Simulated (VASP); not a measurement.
# CrI2 (Cmc2_1) in VASP: single point with PBE

Aim: the single point of CrI2 with PBE.

Everything below comes from runs of VASP 6.6.1. Logs are shortened: lines on timing, memory, paths and dates and some standing lists are left out, and cuts for length are marked.

### Step 1. Starting point

The structure is orthorhombic, space group Cmc2_1 (No. 36). The conventional cell has a = 3.915 Å, b = 7.560 Å, c = 13.553 Å, α = 90.00°, β = 90.00°, γ = 90.00°. Around I (site symmetry m) lie 1 Cr at 1.90 Å. Around I (site symmetry m) lie 1 Cr at 1.93 Å. Cr (site symmetry m) is surrounded by 2 I at 1.90 to 1.93 Å.

### Step 2. Single point, PBE, collinear spin, ferromagnetic start

INCAR

```
  ALGO = Normal
  EDIFF = 1E-6
  ENCUT = 520
  GGA = PE
  ISIF = 2
  ISMEAR = -1
  ISPIN = 2
  LASPH = True
  LCHARG = False
  LMAXMIX = 4
  LORBIT = 11
  LREAL = False
  LWAVE = False
  MAGMOM = 0 0 0 0 4.5 4.5
  NBANDS = 39
  NELM = 100
  PREC = Accurate
  SIGMA = 0.05
```

KPOINTS

```
k-points
0
Gamma
  8 8 2
```

POSCAR

```
CrI2
1.0
    1.9575000000     -3.7800000000      0.0000000000
    1.9575000000      3.7800000000      0.0000000000
    0.0000000000      0.0000000000     13.5530000000
I Cr
4 2
Direct
    0.2070000000      0.7930000000      0.5000000000
    0.7930000000      0.2070000000      0.0000000000
    0.5300000000      0.4700000000      0.2410000000
    0.4700000000      0.5300000000      0.7410000000
    0.6640000000      0.3360000000      0.1200000000
    0.3360000000      0.6640000000      0.6200000000
```

Potentials or basis: VASP PAW PBE potentials, release 64 (I, Cr_pv).

On the command line:

```bash
> cat potpaw_PBE.64/I/POTCAR potpaw_PBE.64/Cr_pv/POTCAR > POTCAR
> mpirun -np 1 vasp_std > vasp.out
```

OUTCAR:

```text
EDIFF = 1E-6
   ENCUT = 520
   GGA = PE
   ISIF = 2
   ISMEAR = -1
   ISPIN = 2
   LASPH = True
   LORBIT = 11
   LREAL = False
   NELM = 100
   PREC = Accurate

 ion  position               nearest neighbor table
   1  0.207  0.793  0.500-   6 1.90
   2  0.793  0.207  0.000-   5 1.90
   3  0.530  0.470  0.241-   5 1.93
   4  0.470  0.530  0.741-   6 1.93
   5  0.664  0.336  0.120-   2 1.90   3 1.93
   6  0.336  0.664  0.620-   1 1.90   4 1.93

  LATTYP: Found a base centered orthorhombic cell.
 ALAT       =     3.9150000000
 B/A-ratio  =     1.9310344828
 C/A-ratio  =     3.4618135377

  Lattice vectors:

 A1 = (   1.9575000000,  -3.7800000000,   0.0000000000)
 A2 = (   1.9575000000,   3.7800000000,   0.0000000000)
 A3 = (   0.0000000000,   0.0000000000,  13.5530000000)

Analysis of symmetry for initial positions (statically):
=====================================================================
 Subroutine PRICEL returns:
 Original cell was already a primitive cell.

 Routine SETGRP: Setting up the symmetry group for a
 base centered orthorhombic supercell.

 Subroutine GETGRP returns: Found  4 space group operations
 (whereof  2 operations were pure point group operations)
 out of a pool of  8 trial point group operations.

The static configuration has the point symmetry C_1h.
 The point group associated with its full space group is C_2v.

Analysis of symmetry for dynamics (positions and initial velocities):
=====================================================================
 Subroutine PRICEL returns:
 Original cell was already a primitive cell.

 Routine SETGRP: Setting up the symmetry group for a
 base centered orthorhombic supercell.

 Subroutine GETGRP returns: Found  4 space group operations
 (whereof  2 operations were pure point group operations)
 out of a pool of  8 trial point group operations.

The dynamic configuration has the point symmetry C_1h.
 The point group associated with its full space group is C_2v.

Analysis of structural, dynamic, and magnetic symmetry:
=====================================================================
 Subroutine PRICEL returns:
 Original cell was already a primitive cell.

 Routine SETGRP: Setting up the symmetry group for a
 base centered orthorhombic supercell.

 Subroutine GETGRP returns: Found  4 space group operations
 (whereof  2 operations were pure point group operations)
 out of a pool of  8 trial point group operations.

The overall configuration has the point symmetry C_1h.
 The point group associated with its full space group is C_2v.

 Subroutine INISYM returns: Found  4 space group operations
 (whereof  2 operations are pure point group operations),
 and found     1 'primitive' translations

----------------------------------------------------------------------------------------

                                     Primitive cell

  volume of cell :     200.5668

  direct lattice vectors                    reciprocal lattice vectors
     1.957500000 -3.780000000  0.000000000     0.255427842 -0.132275132  0.000000000
     1.957500000  3.780000000  0.000000000     0.255427842  0.132275132  0.000000000
     0.000000000  0.000000000 13.553000000     0.000000000  0.000000000  0.073784402

  length of vectors
     4.256783557  4.256783557 13.553000000     0.287645777  0.287645777  0.073784402

  position of ions in fractional coordinates (direct lattice)
     0.207000000  0.793000000  0.500000000
     0.793000000  0.207000000  0.000000000
     0.530000000  0.470000000  0.241000000
     0.470000000  0.530000000  0.741000000
     0.664000000  0.336000000  0.120000000
     0.336000000  0.664000000  0.620000000

  ion indices of the primitive-cell ions
   primitive index   ion index
                 1           1
                 2           2
                 3           3
[... 27 lines left out ...]

 Found     42 irreducible k-points:

 Following reciprocal coordinates:
            Coordinates               Weight
  0.000000  0.000000  0.000000      1.000000
  0.125000 -0.000000  0.000000      4.000000
  0.250000 -0.000000  0.000000      4.000000
  0.375000  0.000000  0.000000      4.000000
  0.500000 -0.000000  0.000000      2.000000
  0.125000  0.125000  0.000000      2.000000
[... 16 lines left out ...]
  0.125000 -0.000000  0.500000      4.000000
  0.250000 -0.000000  0.500000      4.000000
 [... further k-points ...]
   k-points           NKPTS =     42   k-points in BZ     NKDIM =     42   number of bands    NBANDS=     39
   number of dos      NEDOS =    301   number of ions     NIONS =      6
   total plane-waves  NPLWV = 110592
   dimension x,y,z NGX =    32 NGY =   32 NGZ =  108
   dimension x,y,z NGXF=    64 NGYF=   64 NGZF=  216
   ions per type =               4   2
   NGX,Y,Z   is equivalent  to a cutoff of  12.50, 12.50, 13.25 a.u.
   NGXF,Y,Z  is equivalent  to a cutoff of  24.99, 24.99, 26.50 a.u.
 SYSTEM =  unknown system
   PREC   = accura    normal or accurate (medium, high low for compatibility)
   ISTART =      0    job   : 0-new  1-cont  2-samecut
   ICHARG =      2    charge: 1-file 2-atom 10-const
   ISPIN  =      2    spin polarized calculation?
   LNONCOLLINEAR =      F non collinear calculations
   LSORBIT =      F    spin-orbit coupling
   LASPH  =      T    aspherical Exc in radial PAW
   ENCUT  =  520.0 eV  38.22 Ry    6.18 a.u.   7.91  7.91 25.20*2*pi/ulx,y,z
   NELM   =    100;   NELMIN=  2; NELMDL= -5     # of ELM steps
   EDIFF  = 0.1E-05   stopping-criterion for ELM
   LREAL  =      F    real-space projection
   EDIFFG = 0.1E-04   stopping-criterion for IOM
   NSW    =      0    number of steps for IOM
   IBRION =     -1    ionic relax: 0-MD 1-quasi-New 2-CG
   NFREE  =      0    steps in history (QN), initial steepest desc. (CG)
   ISIF   =      2    stress and relaxation
   ISYM   =      2    0-nonsym 1-usesym 2-fastsym
   POTIM  = 0.5000    time-step for ionic-motion
   TEBEG  =    0.0;   TEEND  =   0.0 temperature during run
   PSTRESS=    0.0 pullay stress
   NELECT =      52.0000    total number of electrons
   NUPDOWN=      -1.0000    fix difference up-down
   EMIN   =  10.00;   EMAX   =-10.00  energy-range for DOS
   EFERMI =   0.00;   METHOD = LEGACY
   ISMEAR =    -1;   SIGMA  =   0.05  broadening in eV -4-tet -1-fermi 0-gaus
   EFERMI_NEDOS =   21; number of points for ismear=-14 and -15
   IALGO  =     38    algorithm
   IMIX   =      4    mixing-type and parameters
     AMIX     =   0.40;   BMIX     =  1.00
     AMIX_MAG =   1.60;   BMIX_MAG =  1.00
  volume/ion in A,a.u.               =      33.43       225.58
  Fermi-wavevector in a.u.,A,eV,Ry     =   1.043894  1.972673 14.826460  1.089714
  Thomas-Fermi vector in A             =   2.178623
   LORBIT       =     11    0 simple, 1 ext, 2 COOP (PROOUT), +10 PAW based schemes
   GGA     = PE    functional components
   LHFCALC =     F    Hartree Fock is set to
   AEXX    =    0.0000 exact exchange contribution
   IVDW    =     0    specifies the selected vdW correction
   LEPSILON=     F    determine dielectric tensor
   LRPA    =     F    only Hartree local field effects (RPA)
 spin polarized calculation
  energy-cutoff  :      520.00
  volume of cell :      200.57
 maximum number of plane-waves:      5434
   NGX = 15   NGY = 15   NGZ = 51

 number of electron      51.9999996 magnetization       6.3580318

 Free energy of the ion-electron system (eV)
  ---------------------------------------------------
  ext. energy  EPLUGINS =         0.00000000
  ---------------------------------------------------
  free energy    TOTEN  =        -6.58180298 eV

  energy without entropy =       -6.53885199  energy(sigma->0) =       -6.56032748

 E-fermi :   4.5390     XC(G=0):  -8.4640

 val. band max:        4.5277089153   @ k =  -0.3750   0.3750   0.0000
 cond. band min:       4.5393069265   @ k =   0.1250   0.1250   0.5000
 fundamental gap:      0.0115980112
 Fermi energy:         4.5389971529

 spin component 1

 k-point     1 :       0.0000    0.0000    0.0000
  band No.  band energies     occupation
      1     -40.1856      1.00000
      2     -40.1856      1.00000
      3     -39.3504      1.00000
      4     -39.3504      1.00000
      5     -39.1743      1.00000
      6     -39.1743      1.00000
[... 973 lines left out ...]
     37      10.2136      0.00000
     38      10.2136      0.00000

 [... further k-points ...]

 spin component 2

 k-point     1 :       0.0000    0.0000    0.0000
  band No.  band energies     occupation
      1     -38.2262      1.00000
      2     -38.2262      1.00000
      3     -36.4192      1.00000
      4     -36.4192      1.00000
      5     -36.1895      1.00000
      6     -36.1895      1.00000
[... 973 lines left out ...]
     37      10.7261      0.00000
     38      10.7261      0.00000

 [... further k-points ...]

 [bands above 38 left out]

------------------------ aborting loop because EDIFF is reached ----------------------------------------

  FORCE on cell =-STRESS in cart. coord.  units (eV):
  Direction    XX          YY          ZZ          XY          YZ          ZX
  --------------------------------------------------------------------------------------
  -------------------------------------------------------------------------------------
  Total        1.3370038     42.2596073    111.3123015      0.0000000      0.0000000      0.0000000
  in kB       10.6803192    337.5802531    889.1903486      0.0000000      0.0000000      0.0000000
  external PRESSURE =     412.4836403 kB  Pullay stress =       0.0000000 kB

 VOLUME and BASIS-vectors are now :
 -----------------------------------------------------------------------------
  energy-cutoff  :      520.00
  volume of cell :      200.57
      direct lattice vectors                 reciprocal lattice vectors
     1.957500000 -3.780000000  0.000000000     0.255427842 -0.132275132  0.000000000
     1.957500000  3.780000000  0.000000000     0.255427842  0.132275132  0.000000000
     0.000000000  0.000000000 13.553000000     0.000000000  0.000000000  0.073784402

 POSITION                                       TOTAL-FORCE (eV/Angst)
 -----------------------------------------------------------------------------------
      1.95750      2.21508      6.77650         0.000000     10.751874    -18.011887
      1.95750     -2.21508      0.00000         0.000000    -10.751874    -18.011887
      1.95750     -0.22680      3.26627         0.000000      9.734353     15.833434
      1.95750      0.22680     10.04277         0.000000     -9.734353     15.833434
      1.95750     -1.23984      1.62636         0.000000      1.014334      2.178453
      1.95750      1.23984      8.40286         0.000000     -1.014334      2.178453
 -----------------------------------------------------------------------------------
    total drift:                                0.000000      0.000000     -0.000421

  FREE ENERGIE OF THE ION-ELECTRON SYSTEM (eV)
  ---------------------------------------------------
  free  energy   TOTEN  =        -6.5818029824 eV

  energy  without entropy=       -6.5388519852  energy(sigma->0) =       -6.56032748

 total charge

# of ion       s       p       d       tot
------------------------------------------
    1        1.552   2.932   0.113   4.598
    2        1.552   2.932   0.113   4.598
    3        1.548   2.921   0.102   4.571
    4        1.548   2.921   0.102   4.571
    5        0.500   6.560   4.831  11.890
    6        0.500   6.560   4.831  11.890
--------------------------------------------------
tot          7.201  24.827  10.092  42.120

 magnetization (x)

# of ion       s       p       d       tot
------------------------------------------
    1       -0.003  -0.054   0.036  -0.021
    2       -0.003  -0.054   0.036  -0.021
    3       -0.003  -0.052   0.031  -0.024
    4       -0.003  -0.052   0.031  -0.024
    5        0.117   0.038   2.647   2.801
    6        0.117   0.038   2.647   2.801
--------------------------------------------------
tot          0.221  -0.137   5.427   5.511
```

Wall time 6.8 min (1 thread of Intel Xeon 6975P-C (Granite Rapids), shared host); peak memory 0.7 GiB.

What came out:

```
Free energy                                           : -6.5818 eV
Pressure                                              : 41.2 GPa
Largest force                                         : 20.977 eV/Å
Band gap on the k mesh                                : none (metal or under the smearing width)
Net moment                                            : 6.36 μB per cell
Site moments                                          : I -0.02; Cr +2.80 μB
Valence electrons inside the program's atomic spheres : I 4.60, 4.57; Cr 11.89
```

Forces in eV/Å, atoms in the order of the input:
```
I     0.000  10.752 -18.012
I     0.000 -10.752 -18.012
I     0.000   9.734  15.833
I     0.000  -9.734  15.833
Cr    0.000   1.014   2.178
Cr    0.000  -1.014   2.178
```

Levels at points of the mesh, in eV from the Fermi level:
Spin up:
```csv
k point,band 25,band 26,band 27,band 28,band 29,band 30,band 31,band 32,band 33,band 34
"(0.00, 0.00, 0.00)",-1.34,-1.34,-1.23,-1.23,0.57,0.62,0.91,1.04,3.15,3.42
"(0.50, 0.00, 0.00)",-1.25,-1.22,-0.61,-0.55,-0.16,-0.08,0.33,0.44,2.48,2.64
"(0.50, 0.50, 0.00)",-1.36,-1.35,-0.99,-0.99,0.16,0.46,0.69,0.98,3.55,3.90
"(0.00, 0.00, 0.50)",-1.34,-1.34,-1.23,-1.23,0.63,0.63,0.98,0.98,3.27,3.27
"(0.50, 0.00, 0.50)",-1.25,-1.25,-0.60,-0.60,-0.14,-0.14,0.39,0.39,2.65,2.65
"(0.50, 0.50, 0.50)",-1.36,-1.36,-0.99,-0.99,0.24,0.24,0.84,0.84,4.10,4.10
```
Spin down:
| k point | band 20 | band 21 | band 22 | band 23 | band 24 | band 25 | band 26 | band 27 |
| --- | --- | --- | --- | --- | --- | --- | --- | --- |
| (0.00, 0.00, 0.00) | -1.86 | -1.76 | -1.35 | -0.97 | -0.97 | 1.20 | 1.22 | 1.44 |
| (0.50, 0.00, 0.00) | -2.81 | -1.98 | -1.74 | 0.16 | 0.21 | 0.81 | 0.98 | 1.36 |
| (0.50, 0.50, 0.00) | -2.54 | -2.35 | -2.30 | -0.32 | -0.31 | 0.87 | 0.99 | 1.72 |
| (0.00, 0.00, 0.50) | -1.82 | -1.78 | -1.78 | -0.96 | -0.96 | 1.22 | 1.22 | 1.44 |
| (0.50, 0.00, 0.50) | -2.80 | -1.88 | -1.88 | 0.18 | 0.18 | 0.85 | 0.85 | 1.46 |
| (0.50, 0.50, 0.50) | -2.48 | -2.44 | -2.44 | -0.31 | -0.31 | 0.89 | 0.89 | 1.78 |

Caveat: the pressure on the cell as given is tens of GPa; this functional lacks dispersion, which binds the layers, so the pressure and a relaxed spacing across them are unreliable; semilocal functionals often make such compounds metallic where correlation or magnetic order opens a gap, which also shifts bond lengths; forces of over 1 eV/Å show positions far from the minimum, so gaps and moduli don't describe the material at rest.
